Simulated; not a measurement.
**LaMg (Pm-3m): the size of the finite step**

```xyz
2
Lattice="3.9091 0.0000 0.0000 0.0000 3.9091 0.0000 0.0000 0.0000 3.9091" Properties=species:S:1:pos:R:3 pbc="T T T"
La    1.9545    1.9545    1.9545
Mg    0.0000    0.0000    0.0000
```

Computed, not measured; unless marked otherwise by PBEsol, PAW on the program's default frozen-core files (fitted under PBE), scalar-relativistic. k mesh 10×10×10, strains of ±0.003, Fermi-Dirac smearing of 0.080 eV, cutoff 420 eV. The cell was relaxed by PAW under this functional, which moved its volume by -4 % from the database entry's.

(1) Elastic constants come from stresses at strains of ±0.003 (two-point stencil): C11 = 48.3, C12 = 30.3, C44 = 39.4 GPa. What does an amplitude of 0.02 give?

## Answers

(1) C11 = 48.2, C12 = 30.4, C44 = 39.3 GPa. Nothing moves by 1 %.

Keep in mind: frozen-core PAW files fitted under PBE, their cores solved anew for the functional of the run; responses of metals move with mesh and smearing.

Cost: of two timed runs behind this (PBEsol elastic-constant; inputs of 2 atoms), the shorter took 34 s of wall time and the longer 37 s, on one thread of Arm Neoverse V2. The hosts were shared with other jobs. The program was a development build.
